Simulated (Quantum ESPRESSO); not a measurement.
TiP: single point with PBE

The system is TiP.

```
Ti P
1.0
     4.23391    0.00000    0.00000
    -2.11696    3.66667    0.00000
     0.00000    0.00000    4.87092
Ti P
2 2
Direct
  0.33613 0.66988 0.23484
  0.66454 0.33241 0.74728
  0.67269 0.34385 0.25306
  0.32375 0.66626 0.75241
```

The cell comes from a database or a generator and needn't be the stable form of this composition.

The cell isn't the ideal one: atoms moved at random, drawn with an rms of 0.05 Å.

```
Program             : Quantum ESPRESSO 7.5
Task                : single point
Functional          : PBE
Potentials or basis : SSSP 1.3 efficiency PBE
Cutoff              : 748 eV
Density cutoff      : 5987 eV
k mesh              : 7 × 7 × 6
Occupations         : fermi-dirac, width 0.05 eV
Spin                : no spin polarisation
```

```yaml
Pressure: 0.4 GPa
Largest_force: 1.088 eV/Å
Band_gap_on_the_k_mesh: none (metal or under the smearing width)
```

Forces on the atoms (eV/Å):
```
Ti  -0.086  0.156  1.073
Ti  -0.215  0.077  0.495
P   -0.036 -0.280 -0.544
P    0.337  0.048 -1.025
```

Stress tensor (GPa, compression positive):
```
 0.84  0.77  0.07
 0.77 -0.45 -0.09
 0.07 -0.09  0.88
```

Levels at points of the mesh, in eV from the Fermi level:
```tsv
k point	band 14	band 15	band 16	band 17	band 18	band 19	band 20	band 21
(0.00, 0.00, 0.00)	-2.89	-2.79	-0.56	-0.55	-0.15	0.72	1.32	1.35
(0.00, 0.00, -0.50)	-3.46	-3.45	-3.43	1.06	1.08	1.14	1.15	2.49
```

Wall time 2.4 min on 1 thread of Intel(R) Xeon(R) 6975P-C (Granite Rapids), with other jobs on the host, peak memory 0.51 GiB.
